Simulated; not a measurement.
# BW (Cmcm): elastic constants with PBE

Aim: the elastic constants of BW with PBE.

Program: an electronic-structure code. These are calculated values, not measurements. Logs are shortened: lines on timing, memory, paths and dates and some standing lists are left out, and cuts for length are marked.

## 1. Starting point

Symmetry: Cmcm, No. 63, orthorhombic system. Conventional cell: a = 3.162 Å, b = 8.482 Å, c = 3.095 Å, α = 90.00°, β = 90.00°, γ = 90.00°. W (site symmetry m2m) is surrounded by 7 B at 2.32 to 2.50 Å. B (site symmetry m2m) is surrounded by 2 B at 1.86 Å.

The cell comes from a database or a generator and needn't be the stable form of this composition.

## 2. Elastic constants, PBE

Input file input.yaml:

```yaml
crystal:
  lattice:
    - [1.58090606, -4.24111568, 0.0]
    - [1.58090606, 4.24111568, 0.0]
    - [0.0, 0.0, 3.0951265]
  atoms:
    - { symbol: W, position: [0.14461477, 0.85538523, 0.25] }
    - { symbol: W, position: [0.85538523, 0.14461477, 0.75] }
    - { symbol: B, position: [0.43897816, 0.56102184, 0.25] }
    - { symbol: B, position: [0.56102184, 0.43897816, 0.75] }
hamiltonian:
  xc: pbe
  pseudopotentials: { kind: paw }
kpoints:
  mp_grid: { grid: [7, 7, 7] }
scf:
  occupations: { method: fermi_dirac, width: 0.05 }
output:
  forces: true
  stress: true
elastic:
  mode: relaxed_ion
  stencil: two_point
```

Potentials or basis: built-in PAW.

Started as:

```console
dft run input.yaml --threads 2 --pin off --max-ram 5632MiB --backend cpu --events-out ev --progress --plain --runs-dir out
```

Log:

```text
Warning: RAYON_NUM_THREADS=2 ignored (pool sized by the plan → 2); use --threads N
Engine: dft, aarch64-unknown-linux-gnu
Pseudopotentials: kind: paw
Pseudopotential: W, paw, valence charge 14, recommended cutoff 420 eV (normal), W.paw
Pseudopotential: B, paw, valence charge 3, recommended cutoff 420 eV (normal), B.paw
Functional definition: PBE
  parameter kappa = 0.804
  parameter beta = 0.06672455060314922
  exchange = pbe_x(kappa = kappa, mu = beta*pi^2/3)
  correlation = pbe_c(beta = beta)
Crystal: 4 atoms, lattice volume = 41.504 Å³
Basis set: ecut = 420 eV, 813 PW (Γ), exchange–correlation on 64×64×48 points (8 copies of the dense FFT grid, shifted against one another)
Bands: 21, of which v1, the nominal top of the filled ones, is band 17 counted from 1 (16 counted from 0)
Symmetry: 8 space group operations
Space group: Cmcm (ITA 63), of the structure as read, at distance tolerance 3.5e-5 Å
k-points: 64 of 343
Non-local potential: W, projectors of the file, l = 0: 3, l = 1: 2, l = 2: 2, l = 3: 1
Non-local potential: B, projectors of the file, l = 0: 2, l = 1: 2, l = 2: 1
PAW form: soft (Blöchl's): semilocal exchange-correlation on the pseudo side does not see the compensation charge
PAW one-centre angular grid: W, 590 points (default); XC on 64 Gauss nodes
PAW one-centre angular grid: B, 110 points (default); XC on 64 Gauss nodes
Initial density: superposition of atomic densities (neutral atoms: chi_scale 0, normalization atom), corrected by the library's trained network
Initial wavefunctions: pseudopotential atomic-orbital guess
Functional: x = pbe(κ = 0.804, μ = 0.2195149727645171), c = pbe(β = 0.06672455060314922)
SCF iter   1: F=—  HF=-21082.916246 eV  |F-HF|=—  |Δ(HF+E_count)|=         —  Δρ=4.34e-3  dr2=7.02e-3  ethr=1.77e-3  ⟨swp⟩=5.7  Hψ=6370  notcnv=0
preconditioner: auto → Kerker (q_TF=auto, 2.639 Å⁻¹)  [metal: Δε(μ)=0.027 eV  Ē_g=7.515 eV  σ=0.050 eV  W_gap=0.13  n_scr=12 (ndim 8)  ℏωp=24.5 eV  f_vac=0.000  D(μ)=1.38/eV (n_scr^D=8)]
SCF iter   2: F=—  HF=-21082.915180 eV  |F-HF|=—  |Δ(HF+E_count)|=   1.07e-3  Δρ=2.24e-3  dr2=1.57e-3  ethr=2.07e-5  ⟨swp⟩=1.1  Hψ=1862  notcnv=0
SCF iter   3: F=—  HF=-21082.914986 eV  |F-HF|=—  |Δ(HF+E_count)|=   1.95e-4  Δρ=3.52e-4  dr2=3.13e-5  ethr=4.61e-6  ⟨swp⟩=2.0  Hψ=1841  notcnv=0
SCF iter   4: F=—  HF=-21082.914982 eV  |F-HF|=—  |Δ(HF+E_count)|=   3.23e-6  Δρ=4.91e-5  dr2=6.10e-7  ethr=9.19e-8  ⟨swp⟩=2.5  Hψ=2129  notcnv=0
SCF iter   5: F=—  HF=-21082.914984 eV  |F-HF|=—  |Δ(HF+E_count)|=   1.98e-6  Δρ=7.40e-6  dr2=1.56e-8  ethr=1.79e-9  ⟨swp⟩=2.6  Hψ=2060  notcnv=0
SCF iter   6: F=—  HF=-21082.914984 eV  |F-HF|=—  |Δ(HF+E_count)|=  4.15e-10  Δρ=1.12e-6  dr2=3.11e-10  ethr=4.58e-11  ⟨swp⟩=2.3  Hψ=2114  notcnv=0
SCF iter   7: F=—  HF=-21082.914984 eV  |F-HF|=—  |Δ(HF+E_count)|=  2.18e-11  Δρ=1.27e-7  dr2=5.00e-12  ethr=9.15e-13 (applied; sched 1.00e-12)  ⟨swp⟩=2.5  Hψ=2024  notcnv=0
SCF iter   8: F=—  HF=-21082.914984 eV  |F-HF|=—  |Δ(HF+E_count)|=  3.64e-12  Δρ=1.92e-8  dr2=1.22e-13  ethr=1.47e-14 (applied; sched 1.00e-12)  ⟨swp⟩=2.0  Hψ=1933  notcnv=0  defer=5
SCF iter   9: F=-21082.914984 eV  HF=-21082.914984 eV  |F-HF|=1.46e-11  |Δ(HF+E_count)|=  7.28e-12  Δρ=2.81e-9  dr2=3.47e-15  ethr=1.00e-12  ⟨swp⟩=4.7  Hψ=4492  notcnv=0
SCF 1 converged in 9 iterations: F = -21082.914984 eV  dr2 = 3.47e-15
relax step   1: F+E_penalty+E_count = -21082.91498438 eV  Δ(F+E_penalty+E_count) = +0.000e0 eV  max|allowed force component| = 1.375e-1 eV/Å  Δτ_max = 0.0000 Å  (9 SCF iters, accepted)
Initial density: handed on by an earlier stage of this run
Initial wavefunctions: pseudopotential atomic-orbital guess (no wavefunctions were taken with the density)
SCF iter   1: F=—  HF=-21083.332858 eV  |F-HF|=—  |Δ(HF+E_count)|=         —  Δρ=3.58e-2  dr2=1.35e0  ethr=3.10e-3  ⟨swp⟩=5.7  Hψ=6261  notcnv=0
preconditioner: auto → Kerker (q_TF=auto, 2.639 Å⁻¹)  [metal: Δε(μ)=0.041 eV  Ē_g=7.441 eV  σ=0.050 eV  W_gap=0.20  n_scr=12 (ndim 8)  ℏωp=24.5 eV  f_vac=0.000  D(μ)=1.21/eV (n_scr^D=8)]
SCF iter   2: F=—  HF=-21083.056630 eV  |F-HF|=—  |Δ(HF+E_count)|=   2.76e-1  Δρ=1.94e-2  dr2=4.52e-1  ethr=3.10e-3  ⟨swp⟩=2.0  Hψ=2073  notcnv=0  defer=5
SCF iter   3: F=—  HF=-21082.916904 eV  |F-HF|=—  |Δ(HF+E_count)|=   1.40e-1  Δρ=2.67e-3  dr2=6.14e-3  ethr=1.33e-3  ⟨swp⟩=2.1  Hψ=2268  notcnv=0  defer=5
SCF iter   4: F=—  HF=-21082.915044 eV  |F-HF|=—  |Δ(HF+E_count)|=   1.86e-3  Δρ=5.37e-4  dr2=8.11e-5  ethr=1.81e-5  ⟨swp⟩=2.0  Hψ=2195  notcnv=0  defer=5
SCF iter   5: F=—  HF=-21082.915029 eV  |F-HF|=—  |Δ(HF+E_count)|=   1.60e-5  Δρ=9.95e-5  dr2=3.06e-6  ethr=2.38e-7  ⟨swp⟩=2.5  Hψ=2279  notcnv=0  defer=5
SCF iter   6: F=—  HF=-21082.915027 eV  |F-HF|=—  |Δ(HF+E_count)|=   1.58e-6  Δρ=1.36e-5  dr2=4.16e-8  ethr=9.01e-9  ⟨swp⟩=2.2  Hψ=1962  notcnv=0  defer=5
SCF iter   7: F=—  HF=-21082.915027 eV  |F-HF|=—  |Δ(HF+E_count)|=   1.98e-9  Δρ=1.94e-6  dr2=1.51e-9  ethr=1.22e-10  ⟨swp⟩=2.2  Hψ=2070  notcnv=0  defer=5
[... 505 lines left out ...]
  E_hartree    = 474.602792
  E_xc         = -601.936710
  E_vxc        = -558.938981  (∫ρ·V_xc dr)
  E_paw        = -17282.665269  (= ΣΔE_a)
  E_vpaw       = -256.256798  (= ΣTr[D̂ρ^β])
  E_aug_tail   = -0.000126  (compensation charges beyond the density's cutoff)
  E_ewald      = -3414.285354
  E_smearing   = -0.011794  (= −TS)
  E_closure    = -0.000000  (closes the sum)
  Σ components = -21082.915624   (vs F -21082.915624, Δ=0.00e0)
--- Forces (eV/Å), atoms counted from 1 ---
  atom   1  W      0.00000000    -0.00000027     0.00000000
  atom   2  W      0.00000000     0.00000027     0.00000000
  atom   3  B      0.00000000     0.00000078     0.00000000
  atom   4  B      0.00000000    -0.00000078     0.00000000
  max |Σ_I F_I| component: 1.06e-22 eV/Å
--- Stress (GPa, compression-positive) ---
        4.534725       0.000000       0.000000
        0.000000       3.860409       0.000000
        0.000000       0.000000       2.921412
  P = ⅓ Tr σ = 3.7722 GPa (37.722 kbar)
--- Band table (eV; the first three rows and the last of 64) ---
  k-point 0: bands = ["-52.8175", "-52.7112", "-17.5144", "-17.1388", "-17.1262", "-16.9037", "-16.7231", "-16.7150", "7.5461", "12.7559", "16.2355", "16.7043", "17.0523", "17.2036", "18.9586", "20.4523", "21.0271", "21.7359", "22.9575", "22.9670", "23.9668"]
  k-point 1: bands = ["-52.8099", "-52.7141", "-17.4737", "-17.1700", "-17.1211", "-16.9091", "-16.8009", "-16.7444", "7.8916", "13.0732", "15.4643", "16.8285", "16.9717", "17.4907", "18.5728", "19.5623", "21.0266", "22.1260", "22.8522", "23.0956", "23.8685"]
  k-point 2: bands = ["-52.7899", "-52.7236", "-17.3675", "-17.2563", "-17.0748", "-16.9759", "-16.9276", "-16.8331", "8.8484", "13.4731", "14.2898", "16.4649", "17.4194", "17.7050", "17.8552", "18.0424", "21.6693", "23.0300", "23.2200", "23.5307", "24.1612"]
  k-point 63: bands = ["-52.7582", "-52.7467", "-17.5426", "-17.5101", "-17.0317", "-16.9503", "-16.7909", "-16.7579", "10.5579", "11.7625", "15.0921", "16.3775", "17.6294", "17.9279", "17.9730", "18.8687", "20.2098", "21.4551", "21.5338", "22.4061", "23.7878"]
--- Elastic constants: 6 strain directions × 2 members + reference (group order 8) ---
  dense FFT box of the reference and of every strained cell: 32×32×24
  strains applied: 11, 22, 33, 23, 13, 12; error gains: componentwise 1.00 (the most a stress slope's error grows in a printed constant), spectral 1.00 (1 for all six strains in a standard setting)
  reference relaxed by the batch: 5 steps; max|allowed force component| 1.37e-1 eV/Å at the deck's positions, 6.24e-7 at the last accepted step, 7.79e-7 by the solve of record
  largest displacement 4.3e-3 Å; the constants are those of the deck's cell at these positions:
  atoms:
    - { symbol: W, position: [0.14512160108034516, 0.8548783989196549, 0.25] }
    - { symbol: W, position: [0.8548783989196549, 0.14512160108034516, 0.7500000000000001] }
    - { symbol: B, position: [0.4392604449626841, 0.5607395550373159, 0.25] }
    - { symbol: B, position: [0.5607395550373159, 0.4392604449626841, 0.7500000000000001] }
  C = ∂σ_k/∂η_j (tension-positive GPa; Voigt order 11 22 33 23 13 12):
       586.728    242.907    234.802      0.000      0.000      0.000
       242.182    563.555    269.582      0.000      0.000      0.000
       233.147    268.604    569.285      0.000      0.000      0.000
         0.000      0.000      0.000    226.681      0.000      0.000
         0.000      0.000      0.000      0.000    254.381      0.000
         0.000      0.000      0.000      0.000      0.000    239.981
  reference stress σ⁰ (GPa):     -4.535     -3.860     -2.921     -0.000     -0.000     -0.000
  C* (energy form; C + prestress term) asymmetry max|C*_kj − C*_jk| = 5.087e-2 GPa — a small one proves nothing (zero by symmetry where the batch's group is 432, −43m or m−3m); a large one is finite-difference/SCF noise where every solve meets its electron count
  moduli (Voigt/Reuss/Hill, GPa): K = 356.75/356.73/356.74   G = 209.14/200.61/204.87   E = 515.87   ν = 0.259
  mechanically stable: yes (min eigenvalue of sym C = 226.68 GPa)
  the stresses are not corrected for the forces that the relaxations left standing (`elastic.f_tol`)
  strain η (Voigt 11):  stress-route row diagonal C_11 = 586.73 GPa, energy-path curvature d²(F+E_count+ΔE)/dδ²/Ω₀ = 586.37 GPa
         δ    σ_11 (GPa)             F (eV)   n_scf  n_hpsi   n_pw
    -2.000e-3      -5.7170      -21082.9129759       6   22542    821   relax 2 steps, max|allowed force component| 4.67e-5 eV/Å
     2.000e-3      -3.3701      -21082.9176762       7   23532    828   relax 3 steps, max|allowed force component| 1.26e-7 eV/Å
  strain η (Voigt 22):  stress-route row diagonal C_22 = 563.55 GPa, energy-path curvature d²(F+E_count+ΔE)/dδ²/Ω₀ = 563.55 GPa
         δ    σ_22 (GPa)             F (eV)   n_scf  n_hpsi   n_pw
    -2.000e-3      -4.9979      -21082.9133207       6   22535    824   relax 3 steps, max|allowed force component| 3.66e-7 eV/Å
     2.000e-3      -2.7437      -21082.9173409       5   18670    826   relax 3 steps, max|allowed force component| 4.18e-5 eV/Å
  strain η (Voigt 33):  stress-route row diagonal C_33 = 569.29 GPa, energy-path curvature d²(F+E_count+ΔE)/dδ²/Ω₀ = 569.00 GPa
         δ    σ_33 (GPa)             F (eV)   n_scf  n_hpsi   n_pw
    -2.000e-3      -4.0718      -21082.9138172       5   18734    820   relax 2 steps, max|allowed force component| 2.70e-5 eV/Å
     2.000e-3      -1.7947      -21082.9168442       6   22199    824   relax 3 steps, max|allowed force component| 2.48e-7 eV/Å
  strain η (Voigt 23):  stress-route row diagonal C_44 = 226.68 GPa, energy-path curvature d²(F+E_count+ΔE)/dδ²/Ω₀ = 228.40 GPa
         δ    σ_23 (GPa)             F (eV)   n_scf  n_hpsi   n_pw
    -2.000e-3      -0.4534      -21082.9154981       6   34976    822   relax 4 steps, max|allowed force component| 4.90e-6 eV/Å
     2.000e-3       0.4534      -21082.9154981       7   32494    822   relax 4 steps, max|allowed force component| 2.30e-5 eV/Å
  strain η (Voigt 13):  stress-route row diagonal C_55 = 254.38 GPa, energy-path curvature d²(F+E_count+ΔE)/dδ²/Ω₀ = 256.20 GPa
         δ    σ_13 (GPa)             F (eV)   n_scf  n_hpsi   n_pw
    -2.000e-3      -0.5088      -21082.9154942       6   34934    822   relax 2 steps, max|allowed force component| 9.68e-8 eV/Å
     2.000e-3       0.5088      -21082.9154942       6   34923    822   relax 2 steps, max|allowed force component| 3.15e-5 eV/Å
  strain η (Voigt 12):  stress-route row diagonal C_66 = 239.98 GPa, energy-path curvature d²(F+E_count+ΔE)/dδ²/Ω₀ = 242.03 GPa
         δ    σ_12 (GPa)             F (eV)   n_scf  n_hpsi   n_pw
    -2.000e-3      -0.4800      -21082.9154959       7   33300    824   relax 4 steps, max|allowed force component| 2.73e-5 eV/Å
     2.000e-3       0.4800      -21082.9154959       7   33282    824   relax 4 steps, max|allowed force component| 2.73e-5 eV/Å
```

It took 95 s on 2 threads of Arm Neoverse V1, shared host; peak memory 0.42 GiB.

Results:

```
Free energy            : -21082.9156 eV
Pressure               : 3.8 GPa
Band gap on the k mesh : none (metal or under the smearing width)
Voigt bulk modulus     : 357 GPa
```

Levels at points of the mesh, in eV from the Fermi level:
```tsv
k point	band 15	band 16	band 17	band 18	band 19	band 20
(0.00, 0.00, 0.00)	-2.79	-1.30	-0.73	-0.02	1.20	1.21
```

Elastic tensor in Voigt notation (GPa, in the Cartesian axes of the cell as first typed):
```
587 243 235   0   0   0
242 564 270   0   0   0
233 269 569   0   0   0
  0   0   0 227   0   0
  0   0   0   0 254   0
  0   0   0   0   0 240
```

Caveat: the cell is more than 3 GPa from zero pressure, which shifts response properties; elastic constants of metals need much finer meshes, so these are rough. The run has no spin-orbit coupling, so splittings on W are missing.
